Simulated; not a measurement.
Does relaxation matter for the field gradients of AlHO2?

Start: a measured structure from the Crystallography Open Database (COD).

Space group Pnma (No. 62); a = 9.4210, b = 2.8450, c = 4.4010 Å.

```
site  Wyckoff  site symmetry       x       y       z
  Al       4c            .m.  0.8554  0.2500  0.0451
   H       4c            .m.  0.0876  0.2500  0.4095
  O9       4c            .m.  0.1989  0.2500  0.7120
 O13       4c            .m.  0.0532  0.2500  0.1970
```

One atom of each set is listed.

Computed with an electronic-structure code: DFT, PBE, plane waves and PAW, scalar-relativistic, 420 eV cutoff, Γ-centred 3×7×5 k-points, Fermi–Dirac smearing 0.02 eV.

The largest force at the start is 0.53 eV/Å. Relaxing the ions at fixed cell moves them by 0.054 Å at most (atom 12, O) and 0.041 Å rms.

```json
{"site": "Al", "moved (Å)": "0.028", "first shell before": "6 O at 1.85–1.98 Å", "first shell after": "6 O at 1.86–1.98 Å", "V_zz before (10²¹ V/m²)": "0.86", "η before": "0.61"}
{"site": "H", "moved (Å)": "0.049", "first shell before": "1 O at 0.99 Å", "first shell after": "1 O at 1.01 Å", "V_zz before (10²¹ V/m²)": "3.05", "η before": "0.02"}
{"site": "O9", "moved (Å)": "0.054", "first shell before": "3 Al at 1.85–1.86 Å; also 1 H at 1.69 Å", "first shell after": "3 Al at 1.86–1.87 Å; also 1 H at 1.60 Å", "V_zz before (10²¹ V/m²)": "-3.18", "η before": "0.40"}
{"site": "O13", "moved (Å)": "0.020", "first shell before": "1 H at 0.99 Å, 3 Al at 1.97–1.98 Å", "first shell after": "1 H at 1.01 Å, 3 Al at 1.97–1.98 Å", "V_zz before (10²¹ V/m²)": "8.46", "η before": "0.11"}
```

Task: How do the gradients change?

Result: 

```json
{"site": "Al", "V_zz after": "0.73", "η after": "0.69", "change of V_zz": "-0.13"}
{"site": "H", "V_zz after": "2.36", "η after": "0.02", "change of V_zz": "-0.69"}
{"site": "O9", "V_zz after": "-2.89", "η after": "0.53", "change of V_zz": "+0.29"}
{"site": "O13", "V_zz after": "7.83", "η after": "0.13", "change of V_zz": "-0.63"}
```

The largest change of V_zz is on H, from 3.05 to 2.36. In per cent, |V_zz| changes by -14 on Al, -23 on H, -9 to -7 on O (all sites that start above 0.5). The bond to hydrogen gets longer (H–O from 0.99 to 1.01 Å), and the gradient at hydrogen falls steeply with it.

Before: At this cell the PBE pressure is 7 GPa, so with PBE the cell would grow if it were relaxed.
After: At this cell the principal stresses reach 5 GPa in size with PBE, which can matter for small gradients.

Timing: of two timed runs behind this (inputs of 16 atoms), the shorter took 7.5 s of wall time and the longer 21 s, on one thread of AMD EPYC 7R13 (Zen 3). Launch command: `dft run input.yaml --threads 1 --pin off --max-ram 2560MiB --backend cpu --events-out ev --progress --plain --runs-dir out`. The hosts were shared, so the times are rough. The program was a development build.
